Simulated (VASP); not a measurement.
The system is Ba2MgWO6.

```
Ba Mg W O
1.0
     0.00000    4.11818    4.11818
     4.11818    0.00000    4.11818
     4.11818    4.11818    0.00000
Ba Mg W O
2 1 1 6
Direct
  0.75000 0.75000 0.75000
  0.25000 0.25000 0.25000
  0.50000 0.50000 0.50000
  0.00000 0.00000 0.00000
  0.76132 0.76132 0.23868
  0.23868 0.76132 0.23868
  0.76132 0.23868 0.23868
  0.23868 0.23868 0.76132
  0.76132 0.23868 0.76132
  0.23868 0.76132 0.76132
```

The cell comes from a database or a generator and needn't be the stable form of this composition.

- Program: VASP 6.6.1
- Task: relaxation of cell and atoms
- Functional: PBE
- Potentials or basis: VASP PAW PBE potentials, release 64 (Ba_sv, Mg, W_sv, O)
- Cutoff: 600 eV
- k mesh: 4 × 4 × 4
- Occupations: gaussian, width 0.1 eV
- Spin: no spin polarisation

At the start: pressure -2.5 GPa; volume 13.97 Å³/atom.

Problem. How do energy, volume and symmetry change on relaxing?

Solution. Over 3 steps the energy falls by 2.0 meV/atom and the volume is 13.80 Å³/atom (-1.2 %); space group Fm-3m (No. 225, to 0.05 Å).

The path:
```csv
step,energy change (eV),largest force (eV/Å),pressure (GPa),volume (Å³)
1,0.0000,0.3354,-2.55,139.68
2,0.0346,0.6909,4.17,135.24
3,-0.0202,0.0317,-0.14,137.97
```

Final structure:
```cif
data_structure
_symmetry_space_group_name_H-M 'P 1'
_symmetry_Int_Tables_number 1
_cell_length_a 5.8001
_cell_length_b 5.8001
_cell_length_c 5.8001
_cell_angle_alpha 60.000
_cell_angle_beta 60.000
_cell_angle_gamma 60.000
_cell_volume 137.97
loop_
_atom_site_label
_atom_site_type_symbol
_atom_site_fract_x
_atom_site_fract_y
_atom_site_fract_z
_atom_site_occupancy
Ba1 Ba 0.75000 0.75000 0.75000 1
Ba2 Ba 0.25000 0.25000 0.25000 1
Mg1 Mg 0.50000 0.50000 0.50000 1
W1 W 0.00000 0.00000 0.00000 1
O1 O 0.76206 0.76206 0.23794 1
O2 O 0.23794 0.76206 0.23794 1
O3 O 0.76206 0.23794 0.23794 1
O4 O 0.23794 0.23794 0.76206 1
O5 O 0.76206 0.23794 0.76206 1
O6 O 0.23794 0.76206 0.76206 1
```

Run time: the PBE cell relaxation behind this (10 atoms in its input) needed 5 min of wall time on one MPI rank of Intel Xeon Platinum 8488C (Sapphire Rapids). Launch command: `mpirun -np 1 vasp_std > vasp.out`. The host was shared with other jobs, which can slow a run.
